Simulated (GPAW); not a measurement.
The system is CdO2.

```
Cd O
1.0
     3.47623    0.00000    0.00000
    -1.73811    3.01050    0.00000
     0.00000    0.00000    4.14808
Cd O
1 2
Direct
  0.00000 0.00000 0.00000
  0.33333 0.66667 0.24422
  0.66667 0.33333 0.75578
```

The cell comes from a database or a generator and needn't be the stable form of this composition.

Base run:

* Program: GPAW 26.7.0
* Functional: PBE
* Potentials or basis: GPAW PAW data sets (gpaw-data 1.2.1)
* Cutoff: 800 eV
* Basis: pw
* k mesh: 9 × 9 × 7
* Occupations: gaussian, width 0.02 eV
* Spin: no spin polarisation

Its results: band gap on the k mesh none (metal or under the smearing width); pressure -6.3 GPa.

Task: The run is repeated on the same cell with these changes: functional from PBE to RPBE; potentials or basis from GPAW PAW data sets (gpaw-data 1.2.1) to the program's PAW data sets (release 1.2.1) made for this functional. What comes out?

Result: Band gap on the k mesh none (metal or under the smearing width); pressure -2.3 GPa.

Wall time of the runs with 3 atoms in the input: PBE single point, 64 s; RPBE single point, 68 s. They ran on one thread of Arm Neoverse V1. Each time covers all that its run computed. The hosts were shared with other jobs.
